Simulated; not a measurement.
# Ge: the effect of functional

Ge:

```
CELL_PARAMETERS angstrom
1.51724 -2.64558 0.00000
1.51724 2.64558 0.00000
0.00000 0.00000 4.82032
ATOMIC_POSITIONS crystal
Ge 0.33345 0.66655 0.25000
Ge 0.66655 0.33345 0.75000
```

This isn't the form of Ge at room conditions, which is diamond.

The cell isn't the ideal one: volume scaled by 1.06.

Alike in all runs:

```yaml
Program: an electronic-structure code
Task: single point
Potentials_or_basis: all-electron LAPW, scalar-relativistic
Cutoff: 189 eV (chosen from the basis error)
Basis_error_allowed: 0.001 eV/atom
k_mesh: 10 × 10 × 6
Occupations: fermi-dirac, width 0.05 eV
Spin: no spin polarisation
```

Question: One run gave: pressure -5.0 GPa. Which functional did it use?
A. r2SCAN
B. PBEsol
C. LDA

Answer: C.

```csv
functional,pressure (GPa)
LDA,-5.0
PBEsol,-3.5
r2SCAN,-2.1
```

Run times: 3 timed runs behind this (inputs of 2 atoms) needed 16 to 23 s of wall time each, on one thread of AMD EPYC 7R43 (Zen 3). The hosts were shared, and the program was a development build.
